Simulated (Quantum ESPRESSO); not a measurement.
**InAs under changes of volume**

One of the cells (28.529 Å³/atom); the others are scaled copies at fixed shape and fractional positions:

```xyz
4
Lattice="4.3114 0.0000 0.0000 -2.1557 3.7338 0.0000 0.0000 0.0000 7.0888" Properties=species:S:1:pos:R:3 pbc="T T T"
In    0.0000    2.4892    0.0042
In    2.1557    1.2446    3.5486
As    0.0000    2.4892    2.6577
As    2.1557    1.2446    6.2021
```

Measurements of this composition are mostly on another form, of space group No. 216.

| Item | Value |
| --- | --- |
| Program | Quantum ESPRESSO 7.5 |
| Functional | PBE |
| Potentials or basis | SSSP 1.3 efficiency PBE |
| Cutoff | 748 eV |
| Density cutoff | 5987 eV |
| k mesh | 7 × 7 × 4 |
| Occupations | fermi-dirac, width 0.05 eV |
| Spin | no spin polarisation |

```tsv
volume (Å³/atom)	energy over the lowest point (meV/atom)	pressure (GPa)	largest force (eV/Å)
26.817	50.31	6.2	0.025
27.387	?	?	?
27.958	16.72	3.3	0.015
28.529	7.13	2.0	0.010
29.099	1.71	0.9	0.005
29.670	0.00	0.0	0.001
30.240	1.62	-0.9	0.003
```

What does the run at 27.387 Å³/atom give?

Energy over the lowest point 30.94 meV/atom; pressure 4.6 GPa; largest force 0.020 eV/Å.

Worked out: A Birch-Murnaghan fit of order 3 (a polynomial in V^(-2/3)) to the other rows has its minimum at 29.67 Å³/atom with B0 = V·E''(V) = 49 GPa and B' = 4.7 at fixed shape and positions, which overstates the stiffness. It gives 30.94 meV/atom at 27.387 Å³/atom, against the run's 30.94, and -dE/dV = 4.7 GPa, against 4.6.

Energies are extrapolated to zero smearing.

Cost: 7 timed runs behind this (PBE single point; inputs of 4 atoms) took 76 to 86 s of wall time each (median 82 s), on one thread of Arm Neoverse V1. Launch command: `OMP_NUM_THREADS=1 pw.x -in pw.in > pw.out`. The hosts were shared, so the times are rough.
